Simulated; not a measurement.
The cell is a 6-atom cell of LaOF started from a crystallographic database; cell and atoms were relaxed with r2SCAN. The symmetry is P4/nmm (No. 129, tetragonal); conventional cell a = 4.077 Å, c = 5.825 Å, 16.13 Å³ an atom. La is surrounded by 4 O at 2.39 Å and 4 F at 2.63 Å; O is surrounded by 4 La at 2.39 Å; F is surrounded by 4 La at 2.63 Å.

```xyz
6
Lattice="4.0766 0.0000 0.0000 0.0000 4.0766 0.0000 0.0000 0.0000 5.8250" Properties=species:S:1:pos:R:3 pbc="T T T"
La    0.0000    2.0383    4.1683
La    2.0383    0.0000    1.6567
O     0.0000    0.0000    2.9125
O     2.0383    2.0383    2.9125
F     0.0000    0.0000    0.0000
F     2.0383    2.0383    0.0000
```

The questions ask for values computed with a plane-wave code on this geometry. Calculated for a static, non-magnetic cell.

Given (6×6×4 mesh): With r2SCAN the valence top lies at A–Z (0.46 of the way from A) and the conduction bottom at A–Z (0.15 of the way from A), 5.05 eV higher; the smallest vertical gap, at A–Z (0.30 of the way from A), is 5.13 eV.

Q: What does LDA give for the gap (6×6×4 mesh)?

A: With LDA the valence top lies at A–Z (0.46 of the way from A) and the conduction bottom at A–Z (0.15 of the way from A), 4.46 eV higher; the smallest vertical gap, at A–Z (0.30 of the way from A), is 4.54 eV. The gap differs by -0.59 eV from r2SCAN's.

Q: How does the gap change from r2SCAN to HSE06 (4×4×4)?

A: With HSE06 the valence top lies at A–Z (0.46 of the way from A) and the conduction bottom at M, 6.36 eV higher; the smallest vertical gap, at A–Z (0.30 of the way from A), is 6.46 eV. A second conduction valley, at A–Z (0.30 of the way from A), lies only 38 meV higher, so their order isn't settled. The gap differs by +1.31 eV from r2SCAN's.

Q: What does PBE0 give for the gap (4×4×4 mesh)?

A: With PBE0 the valence top lies at A–Z (0.46 of the way from A) and the conduction bottom at M, 7.12 eV higher; the smallest vertical gap, at A–Z (0.30 of the way from A), is 7.21 eV. A second conduction valley, at A–Z (0.30 of the way from A), lies only 32 meV higher, so their order isn't settled. The gap differs by +2.07 eV from r2SCAN's.

Q: What are ε∞ and the Born charges with r2SCAN?

A: The electronic dielectric tensor ε∞ is 3.51 along x and y, 3.12 along z. Born charges, averaged over directions: La +3.96, O -2.51, F -1.45 e.

Q: What fraction of exact exchange does the dielectric-dependent hybrid take (1/ε∞ of PBE, averaged over directions)?

A: 0.279.

Q: Relaxed again with PBEsol, is the cell stable at the zone centre, and where do its optical modes lie?

A: All optical modes at Γ are real, from 124 to 487 cm⁻¹ without the longitudinal term; this says nothing of other wave vectors. With the long-range field the highest mode reaches 539 cm⁻¹.

The runs are scalar-relativistic, without spin-orbit coupling.

Where an edge lies off the special points, it is a point of the mesh or the k point where a search put PBE's edge or least direct gap, reused for the other functionals, whose own edges may lie a little apart.

The meshes of the hybrids are coarse, so their gaps aren't converged to the digits shown.

PBE's own run along the path (4.60 eV) came before the search for the edges and missed one, so it isn't listed.

Timing: 12 timed runs behind this took 3.2 s to 2.3 min of wall time each (median 35 s), on 2 threads of AMD EPYC 7R13 (Zen 3), plus one NVIDIA H100 GPU for 3 of the runs. Of these: LDA single point (6 atoms), 3.2 s on 2 threads; r2SCAN single point (6 atoms), 7.5 s on 2 threads; PBE relaxation (6 atoms), 22 s on 2 threads; r2SCAN relaxation (6 atoms), 30 s on 2 threads; PBEsol phonon run, 81 s on 2 threads; HSE06 single point (6 atoms), 1.7 min on one NVIDIA H100 GPU, with 2 threads. This isn't a like-for-like benchmark. The hosts were shared, so the times are rough. The program was a development build.
